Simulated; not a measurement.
## C with nitrogen replacing C — gradients around a point defect

Defect: nitrogen replacing C, cell charge +1, 36 atoms; a supercell of C (space group P6_3mc) built from a COD entry, with the ions relaxed around the defect (PBE).

```cif
data_C35N
_symmetry_space_group_name_H-M 'P-6m2'
_symmetry_Int_Tables_number 187
_cell_length_a 7.4100
_cell_length_b 7.4100
_cell_length_c 6.7900
_cell_angle_alpha 90.000
_cell_angle_beta 90.000
_cell_angle_gamma 120.000
loop_
_atom_site_label
_atom_site_type_symbol
_atom_site_symmetry_multiplicity
_atom_site_Wyckoff_symbol
_atom_site_fract_x
_atom_site_fract_y
_atom_site_fract_z
N N 1 a 0.0000 0.0000 0.0000
C2 C 6 l 0.9994 0.3320 0.0000
C6 C 1 c 0.3333 0.6667 0.0000
C8 C 1 e 0.6667 0.3333 0.9999
C10 C 1 b 0.0000 0.0000 0.5001
C11 C 6 m 0.0000 0.3334 0.5001
C15 C 1 d 0.3333 0.6667 0.5001
C17 C 1 f 0.6667 0.3333 0.5001
C19 C 3 j 0.1101 0.2203 0.0000
C20 C 3 j 0.1115 0.5558 0.0000
C22 C 3 j 0.4446 0.2223 0.0000
C28 C 3 k 0.2223 0.1112 0.5001
C29 C 3 k 0.2222 0.4445 0.5001
C31 C 3 k 0.5555 0.1111 0.5001
```

One atom of each set is listed.

Level of theory: DFT, PBE, plane waves and PAW, scalar-relativistic, 420 eV cutoff, Γ-centred 3×3×3 k-points, Fermi–Dirac smearing 0.01 eV, cell charge +1.

C_Q = eQV_zz/h, which is 24.18 MHz for Q = 1 b and V_zz = 10²¹ V/m²; η = (V_xx − V_yy)/V_zz.

Moments used: Q(14N) = 20.44 mb. A dash for C_Q marks nuclei without such a moment.

Task: List the sites by distance from the defect with their parameters.

Result: The run is not spin-polarised.

| site | atoms alike | distance (Å) | to the next image (Å) | V_zz (10²¹ V/m²) | η | C_Q (MHz) |
| --- | --- | --- | --- | --- | --- | --- |
| N | 1 | 0.00 | 6.79 | -4.28 | 0.00 | -2.11 |
| C19 | 3 | 1.41 | 6.23 | -2.55 | 0.45 | – |
| C2 | 6 | 2.46 | 4.95 | 2.04 | 0.35 | – |
| C22 | 3 | 2.85 | 5.14 | 2.51 | 0.02 | – |
| C10 | 1 | 3.39 | 3.40 | 2.58 | 0.00 | – |
| C28 | 3 | 3.68 | 3.68 | 2.55 | 0.02 | – |
| C20 | 3 | 3.77 | 3.77 | 1.91 | 0.24 | – |
| C11 | 6 | 4.20 | 4.20 | 2.54 | 0.01 | – |
| C6 | 1 | 4.28 | 4.28 | 2.52 | 0.00 | – |
| C8 | 1 | 4.28 | 4.28 | 2.13 | 0.00 | – |
| C29 | 3 | 4.43 | 4.43 | 2.57 | 0.00 | – |
| C31 | 3 | 5.08 | 5.08 | 2.56 | 0.01 | – |
| C17 | 1 | 5.46 | 5.46 | 2.65 | 0.00 | – |

The nearest sites are listed, then the nearest (where missing) and the farthest of each element: 13 of 14 sites, with |V_zz| up to 2.64 on the others.

In the pure host the sites of C aren't cubic and carry a gradient already, which isn't given here, so their values aren't the defect's effect alone.

The impurity has 3 C at 1.41 Å.

The defect repeats with the cell of 36 atoms, so it feels its images. C10, C28, C20, C11, C6, C8 and C29 and others lie about as near to a second image as to the first, so V_zz and η there (zeros too) aren't those beside a lone defect. The relaxation keeps the site symmetry 3m of the start, so the impurity can move only along its axis; a start off the site could end lower. A uniform background compensates the cell's charge.

Cost: the run behind this (36 atoms in its input) took 47 s on one thread of Intel Xeon 6975P-C (Granite Rapids). The command was `dft run input.yaml --threads 1 --pin off --max-ram 2560MiB --backend cpu --events-out ev --progress --plain --runs-dir out`. The machine was shared with other jobs. The program was a development build.
